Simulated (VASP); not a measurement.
# AlAs in VASP: relaxation of the atoms with PBEsol

Aim: the relaxation of the atoms of AlAs with PBEsol.

Everything below comes from runs of VASP 6.6.1. Logs are shortened: lines on timing, memory, paths and dates and some standing lists are left out, and cuts for length are marked.

## 1. Starting point

The cell holds a slab with vacuum, 4 atoms: a = 5.661 Å, b = 4.003 Å, c = 18.001 Å, α = 90.00°, β = 90.00°, γ = 90.00°.

## 2. Relaxation of the atoms, PBEsol

Contents of INCAR:

```
PREC = Accurate ; ENCUT = 520
EDIFF = 1E-6 ; ISMEAR = 0
SIGMA = 0.05 ; LREAL = F
LASPH = T ; NELM = 80
ALGO = Normal ; ISIF = 2
LWAVE = F ; LCHARG = F
LDIPOL = T ; IDIPOL = 3
DIPOL = 0.5 0.5 0.500 ; GGA = PS
IBRION = 2 ; NSW = 100
EDIFFG = -0.015 ; KPAR = 8
```

Contents of KPOINTS:

```
Automatic mesh
0
Gamma
  4 6 1
```

Contents of POSCAR:

```
AlAs
1.0
    5.6608000000      0.0000000000      0.0000000000
    0.0000000000      4.0027900670      0.0000000000
    0.0000000000      0.0000000000     18.0013950330
Al As
2 2
Direct
    0.5000000000      0.5000000000      0.4444100018
    0.0000000000      0.0000000000      0.5555899982
    0.7500000000      0.0000000000      0.4444100018
    0.2500000000      0.5000000000      0.5555899982
```

Potentials or basis: VASP PAW PBE potentials, release 64 (Al, As).

On the command line:

```bash
> cat potpaw_PBE.64/Al/POTCAR potpaw_PBE.64/As/POTCAR > POTCAR
> mpirun -np 8 vasp_std > vasp.out
```

OUTCAR:

```text
PREC = Accurate
   ENCUT = 520
   EDIFF = 1E-6
   ISMEAR = 0
   LREAL = F
   LASPH = T
   NELM = 80
   ISIF = 2
   GGA = PS
   IBRION = 2
   NSW = 100
   EDIFFG = -0.015

 ion  position               nearest neighbor table
   1  0.500  0.500  0.444-   3 2.45   3 2.45   4 2.45
   2  0.000  0.000  0.556-   4 2.45   4 2.45   3 2.45
   3  0.750  0.000  0.444-   1 2.45   1 2.45   2 2.45
   4  0.250  0.500  0.556-   2 2.45   2 2.45   1 2.45

  LATTYP: Found a simple orthorhombic cell.
 ALAT       =     4.0027900670
 B/A-ratio  =     1.4142135624
 C/A-ratio  =     4.4972118776

  Lattice vectors:

 A1 = (   0.0000000000,  -4.0027900670,   0.0000000000)
 A2 = (   5.6608000000,   0.0000000000,   0.0000000000)
 A3 = (   0.0000000000,   0.0000000000,  18.0013950330)

Analysis of symmetry for initial positions (statically):
=====================================================================
 Subroutine PRICEL returns:
 Original cell was already a primitive cell.

 Routine SETGRP: Setting up the symmetry group for a
 simple orthorhombic supercell.

 Subroutine GETGRP returns: Found  4 space group operations
 (whereof  2 operations were pure point group operations)
 out of a pool of  8 trial point group operations.

The static configuration has the point symmetry C_1h.
 The point group associated with its full space group is C_2v.

Analysis of symmetry for dynamics (positions and initial velocities):
=====================================================================
 Subroutine PRICEL returns:
 Original cell was already a primitive cell.

 Routine SETGRP: Setting up the symmetry group for a
 simple orthorhombic supercell.

 Subroutine GETGRP returns: Found  4 space group operations
 (whereof  2 operations were pure point group operations)
 out of a pool of  8 trial point group operations.

The dynamic configuration has the point symmetry C_1h.
 The point group associated with its full space group is C_2v.

 Subroutine INISYM returns: Found  4 space group operations
 (whereof  2 operations are pure point group operations),
 and found     1 'primitive' translations

----------------------------------------------------------------------------------------

                                     Primitive cell

  volume of cell :     407.8935

  direct lattice vectors                    reciprocal lattice vectors
     5.660800000  0.000000000  0.000000000     0.176653477  0.000000000  0.000000000
     0.000000000  4.002790067  0.000000000     0.000000000  0.249825742  0.000000000
     0.000000000  0.000000000 18.001395033     0.000000000  0.000000000  0.055551250

  length of vectors
     5.660800000  4.002790067 18.001395033     0.176653477  0.249825742  0.055551250

  position of ions in fractional coordinates (direct lattice)
     0.500000000  0.500000000  0.444410002
     0.000000000  0.000000000  0.555589998
     0.750000000  0.000000000  0.444410002
     0.250000000  0.500000000  0.555589998

  ion indices of the primitive-cell ions
   primitive index   ion index
                 1           1
                 2           2
                 3           3
                 4           4

----------------------------------------------------------------------------------------

 KPOINTS: Automatic mesh

Automatic generation of k-mesh.
 Grid dimensions read from file:
 generate k-points for:    4    6    1

 Generating k-lattice:

  Cartesian coordinates                     Fractional coordinates (reciprocal lattice)
     0.044163369  0.000000000  0.000000000     0.250000000  0.000000000  0.000000000
     0.000000000  0.041637624  0.000000000     0.000000000  0.166666667  0.000000000
     0.000000000  0.000000000  0.055551250     0.000000000  0.000000000  1.000000000

  Length of vectors
     0.044163369  0.041637624  0.055551250

  Shift w.r.t. Gamma in fractional coordinates (k-lattice)
     0.000000000  0.000000000  0.000000000

 Subroutine IBZKPT returns following result:
 ===========================================

 Found     12 irreducible k-points:

 Following reciprocal coordinates:
            Coordinates               Weight
  0.000000  0.000000  0.000000      1.000000
  0.250000  0.000000  0.000000      2.000000
  0.500000  0.000000  0.000000      1.000000
  0.000000  0.166667  0.000000      2.000000
  0.250000  0.166667  0.000000      4.000000
  0.500000  0.166667  0.000000      2.000000
  0.000000  0.333333  0.000000      2.000000
  0.250000  0.333333  0.000000      4.000000
  0.500000  0.333333  0.000000      2.000000
  0.000000  0.500000  0.000000      1.000000
  0.250000  0.500000  0.000000      2.000000
  0.500000  0.500000  0.000000      1.000000
   k-points           NKPTS =     12   k-points in BZ     NKDIM =     12   number of bands    NBANDS=     12
   number of dos      NEDOS =    301   number of ions     NIONS =      4
   total plane-waves  NPLWV = 176400
   dimension x,y,z NGX =    42 NGY =   30 NGZ =  140
   dimension x,y,z NGXF=    84 NGYF=   60 NGZF=  280
   ions per type =               2   2
   NGX,Y,Z   is equivalent  to a cutoff of  12.33, 12.46, 12.93 a.u.
   NGXF,Y,Z  is equivalent  to a cutoff of  24.67, 24.92, 25.86 a.u.
 SYSTEM =  unknown system
   PREC   = accura    normal or accurate (medium, high low for compatibility)
   ISTART =      0    job   : 0-new  1-cont  2-samecut
   ICHARG =      2    charge: 1-file 2-atom 10-const
   ISPIN  =      1    spin polarized calculation?
   LNONCOLLINEAR =      F non collinear calculations
   LSORBIT =      F    spin-orbit coupling
   LASPH  =      T    aspherical Exc in radial PAW
   ENCUT  =  520.0 eV  38.22 Ry    6.18 a.u.  10.53  7.44 33.47*2*pi/ulx,y,z
   NELM   =     80;   NELMIN=  2; NELMDL= -5     # of ELM steps
   EDIFF  = 0.1E-05   stopping-criterion for ELM
   LREAL  =      F    real-space projection
   EDIFFG = -.1E-01   stopping-criterion for IOM
   NSW    =    100    number of steps for IOM
   IBRION =      2    ionic relax: 0-MD 1-quasi-New 2-CG
   NFREE  =      1    steps in history (QN), initial steepest desc. (CG)
   ISIF   =      2    stress and relaxation
   ISYM   =      2    0-nonsym 1-usesym 2-fastsym
   POTIM  = 0.5000    time-step for ionic-motion
   TEBEG  =    0.0;   TEEND  =   0.0 temperature during run
   PSTRESS=    0.0 pullay stress
   NELECT =      16.0000    total number of electrons
   NUPDOWN=      -1.0000    fix difference up-down
   EMIN   =  10.00;   EMAX   =-10.00  energy-range for DOS
   EFERMI =   0.00;   METHOD = LEGACY
   ISMEAR =     0;   SIGMA  =   0.05  broadening in eV -4-tet -1-fermi 0-gaus
   EFERMI_NEDOS =   21; number of points for ismear=-14 and -15
   IALGO  =     38    algorithm
   IMIX   =      4    mixing-type and parameters
     AMIX     =   0.40;   BMIX     =  1.00
     AMIX_MAG =   1.60;   BMIX_MAG =  1.00
  volume/ion in A,a.u.               =     101.97       688.15
  Fermi-wavevector in a.u.,A,eV,Ry     =   0.556245  1.051150  4.209754  0.309408
  Thomas-Fermi vector in A             =   1.590329
   LORBIT       =      0    0 simple, 1 ext, 2 COOP (PROOUT), +10 PAW based schemes
   GGA     = PS    functional components
   LHFCALC =     F    Hartree Fock is set to
   AEXX    =    0.0000 exact exchange contribution
   IVDW    =     0    specifies the selected vdW correction
   LEPSILON=     F    determine dielectric tensor
   LRPA    =     F    only Hartree local field effects (RPA)
 conjugate gradient relaxation of ions
 non-spin polarized calculation
 Gauss-broadening in eV      SIGMA  =   0.05
  energy-cutoff  :      520.00
  volume of cell :      407.89
 maximum number of plane-waves:     11054
   NGX = 21   NGY = 15   NGZ = 67

--------------------------------------- Ionic step        1  -------------------------------------------

 number of electron      16.0000001 magnetization

 Free energy of the ion-electron system (eV)
  ---------------------------------------------------
  ext. energy  EPLUGINS =         0.00000000
  ---------------------------------------------------
  free energy    TOTEN  =       -17.03456597 eV

  energy without entropy =      -17.03456597  energy(sigma->0) =      -17.03456597

------------------------ aborting loop because EDIFF is reached ----------------------------------------

  FORCE on cell =-STRESS in cart. coord.  units (eV):
  Direction    XX          YY          ZZ          XY          YZ          ZX
  --------------------------------------------------------------------------------------
  -------------------------------------------------------------------------------------
  Total       -2.0978554     -1.1641924     -1.2520505      0.0000000      0.0000000      0.0000000
  in kB       -8.2402302     -4.5728668     -4.9179674      0.0000000      0.0000000      0.0000000
  external PRESSURE =      -5.9103548 kB  Pullay stress =       0.0000000 kB
[... 95 lines left out ...]
  FREE ENERGIE OF THE ION-ELECTRON SYSTEM (eV)
  ---------------------------------------------------
  free  energy   TOTEN  =       -17.6018737546 eV

  energy  without entropy=      -17.6018737546  energy(sigma->0) =      -17.60187375

[... ionic steps 4 to 13 ...]

--------------------------------------- Ionic step       14  -------------------------------------------

 number of electron      16.0000000 magnetization

------------------------ aborting loop because EDIFF is reached ----------------------------------------
[... 71 lines left out ...]
--------------------------------------- Ionic step       16  -------------------------------------------

 number of electron      16.0000000 magnetization

 dipolmoment           0.000000      0.000000      0.000000 electrons x Angstroem

 Free energy of the ion-electron system (eV)
  ---------------------------------------------------
  ext. energy  EPLUGINS =         0.00000000
  ---------------------------------------------------
  free energy    TOTEN  =       -18.22581240 eV

  energy without entropy =      -18.22581240  energy(sigma->0) =      -18.22581240

 E-fermi :  -3.3031     XC(G=0):  -2.7837

 val. band max:       -3.5545871562   @ k =   0.0000   0.0000   0.0000
 cond. band min:      -1.7037837553   @ k =   0.0000   0.5000   0.0000
 fundamental gap:      1.8508034009
 Fermi energy:        -3.3031253181

 k-point     1 :       0.0000    0.0000    0.0000
  band No.  band energies     occupation
      1     -14.2225      2.00000
      2     -13.1209      2.00000
      3      -7.3040      2.00000
      4      -5.9624      2.00000
      5      -5.0575      2.00000
      6      -4.7538      2.00000
      7      -4.3527      2.00000
      8      -3.5546      2.00000
      9      -1.5023      0.00000
     10      -1.1515      0.00000
     11      -0.5797      0.00000
     12       1.2562      0.00000
[... 153 lines left out ...]
      1     -13.0385      2.00000
      2     -13.0385      2.00000
      3      -8.2728      2.00000
      4      -8.2728      2.00000
      5      -4.9527      2.00000
      6      -4.9527      2.00000
      7      -4.6645      2.00000
      8      -4.6645      2.00000
      9      -0.4087      0.00000
     10      -0.4087      0.00000
     11       0.3951      0.00000
     12       0.3951      0.00000

------------------------ aborting loop because EDIFF is reached ----------------------------------------

 vacuum level on the upper side and lower side of the slab       (xc-potential included)        -0.006        -0.006

  FORCE on cell =-STRESS in cart. coord.  units (eV):
  Direction    XX          YY          ZZ          XY          YZ          ZX
  --------------------------------------------------------------------------------------
  -------------------------------------------------------------------------------------
  Total       -0.7026395     -1.8410703     -0.0032819      0.0000000      0.0000000      0.0000000
  in kB       -2.7599193     -7.2315962     -0.0128911      0.0000000      0.0000000      0.0000000
  external PRESSURE =      -3.3348022 kB  Pullay stress =       0.0000000 kB
[... 19 lines left out ...]
  FREE ENERGIE OF THE ION-ELECTRON SYSTEM (eV)
  ---------------------------------------------------
  free  energy   TOTEN  =       -18.2258123961 eV

  energy  without entropy=      -18.2258123961  energy(sigma->0) =      -18.22581240

 reached required accuracy - stopping structural energy minimisation

 vacuum level on the upper side and lower side of the slab         2.070         2.070
```

It took 3.1 min on 8 MPI ranks of Intel Xeon 6975P-C (Granite Rapids), shared host; peak memory 0.51 GiB.

Results:

- Free energy: -18.2258 eV
- Energy gained by relaxing: 297.8 meV/atom
- Ionic steps: 16
- Largest force after relaxing: 0.005 eV/Å
- Band gap on the k mesh: 1.85 eV, indirect (least direct gap 2.05 eV)

Forces in eV/Å, atoms in the order of the input:
```
Al   0.004  0.000 -0.004
Al   0.004  0.000  0.004
As  -0.004  0.000  0.001
As  -0.004  0.000 -0.001
```

Step by step:
```
step  energy change (eV)  largest force (eV/Å)  pressure (GPa)
   1              0.0000                1.1835           -0.59
   2             -0.1644                1.1064           -0.46
   3             -0.5673                1.0107           -0.15
   4             -1.0702                0.8172           -0.26
   5              0.1219                2.1890           -2.62
   6             -1.1384                0.6047           -0.51
   7             -1.1473                0.4632           -0.70
   8             -1.1155                0.9463           -0.44
   9             -1.1769                0.2765           -0.63
  10             -1.1902                0.0453           -0.36
  11             -1.1904                0.0391           -0.33
  12             -1.1905                0.0714           -0.34
  13             -1.1906                0.0348           -0.34
  14             -1.1909                0.0243           -0.34
  15             -1.1911                0.0223           -0.36
  16             -1.1912                0.0053           -0.33
```

Final structure:
```xyz
4
Lattice="5.6608 0.0000 0.0000 0.0000 4.0028 0.0000 0.0000 0.0000 18.0014" Properties=species:S:1:pos:R:3 pbc="T T T"
Al    3.0663    2.0014    8.7688
Al    0.2359    0.0000    9.2326
As    4.0097    0.0000    7.7523
As    1.1793    2.0014   10.2491
```

Caveat: the PAW data sets were made with another functional, which shifts forces and pressure a little.
